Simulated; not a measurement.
**SnPS3: ¹¹⁹Sn Mössbauer parameters**

Cell: a Materials Project structure (computed, not necessarily an observed phase).

Space group P2_1/c (No. 14); a = 6.6306, b = 7.7314, c = 11.4074 Å, β = 124.06°.

```
site  Wyckoff  site symmetry       x       y       z
  Sn       4e              1  0.2615  0.6418  0.2234
   P       4e              1  0.6277  0.6041  0.0712
  S9       4e              1  0.8627  0.4970  0.2644
 S13       4e              1  0.7943  0.6843  0.9740
 S17       4e              1  0.4115  0.7965  0.0636
```

One atom of each set is listed.

Method: Kohn–Sham DFT, PBE, plane waves and PAW, scalar-relativistic, 420 eV cutoff, Γ-centred 6×4×4 k-points, Fermi–Dirac smearing 0.05 eV.

Isomer shifts (against SnO₂) follow from the electron density at the nucleus, δ = α(ρ − ρ₀), with α = 0.099 mm s⁻¹ a₀³ and ρ₀ = 183191.44 a₀⁻³ from a line fitted to 8 measured compounds at this level of theory (rms miss 0.12 mm/s). ΔE_Q = ½eQV_zz(1 + η²/3)^½ with Q = -0.132 b for the 23.9 keV state.

**Question.** What would the ¹¹⁹Sn spectrum's parameters be?

**Answer.** 

```
site  atoms                             first shell  ρ − ρ₀ (a₀⁻³)  δ (mm/s)  ΔE_Q (mm/s)     η
  Sn      4  8 S at 2.79–3.46 Å; also 1 S at 3.91 Å           39.3      3.88         0.63  0.63
```

The shift of Sn is typical of Sn(II).

Without spin–orbit coupling (the program notes it for Sn) the gradients can shift by some per cent, and by up to a factor of two, as the program warns. Shifts outside the range of the fitted compounds (-0.5 to 3.2 mm/s for Sn) are extrapolations.

Hardware: 1 thread of Arm Neoverse V2 (aarch64; 8 cores open to the job, memory cap 3.0 GiB, no GPU), a shared host with a load of 0.3 a core. Wall time 2.5 min, CPU time 2.5 min, peak memory 1.5 GiB.
